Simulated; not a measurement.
## A series in volume per atom on InTe

Periodic Kohn-Sham DFT of a crystal at fixed atoms; pressure and stress are positive in compression; the energy is the free energy less that of spherical unpolarised free atoms; site moments are those in the method's own spheres, positive along +z. The results are calculated, by an electronic-structure code.

Cell of the first row (space group Pm-3m, No. 221):
```
cell vectors (Å)
   3.8165     0.0000     0.0000
   0.0000     3.8165     0.0000
   0.0000     0.0000     3.8165
atoms (fractions of the cell vectors)
In  0.00000  0.00000  0.00000
Te  0.50000  0.50000  0.50000
```

Settings of every row: method frozen-core PAW; functional PBEsol; relativity scalar; k mesh 11x11x11; filling fermi-dirac; smearing width 0.05 eV; wave cutoff 420 eV; paw set soft_2.

Atom start moment: 0 on all atoms.

Limits: PAW files made with PBE; no spin-orbit coupling on heavy atoms; the cell comes from a prototype or a list of computed structures and needn't be the stable phase.

```csv
row,volume per atom (Å³),pressure (GPa)
1,27.796,-0.869
2,28.527,-1.841
3,29.259,-2.683
4,29.99,?
5,30.722,-4.093
```

Question: what pressure should row 4 give?

Worked fit of pressure. Take u = (V_r/V)^(2/3) − 1 with V_r = 28.893 Å³ an atom, which is twice the finite (Eulerian) strain; such expansions in the strain, on which the Birch-Murnaghan equation of state is built, carry the rest volume and the bulk modulus. The shown rows have u = 0.02614, 0.00854, -0.00836, -0.04009. Least squares give pressure = −2.2749 + 50.4 × u + 126.49 × u² GPa; a straight line predicts inner rows, each left out in turn, worse (root mean square 0.087 against 0.012 GPa). The rows lie off it by 0.002, -0.006, 0.004, -0.001 (root mean square 0.0038 GPa). The withheld row has u = -0.02454, so the fit gives −2.2749 + 50.4 × (-0.02454) + 126.49 × (-0.02454)² = -3.436 GPa.

The calculation gave -3.439 GPa. The fit lies 0.003 GPa (0.093 % of the column's range) above it; its largest miss of a shown row is 0.006 GPa.

Run times: 5 timed runs behind this (inputs of 2 atoms) took 4.6 to 13 s of wall time each (median 5.7 s), on one thread of Arm Neoverse V2. Launch command: `dft run input.yaml --threads 1 --pin off --max-ram 2048MiB --backend cpu --events-out ev --progress --plain --runs-dir out`. The hosts were shared, so the times are rough. The program was a development build.
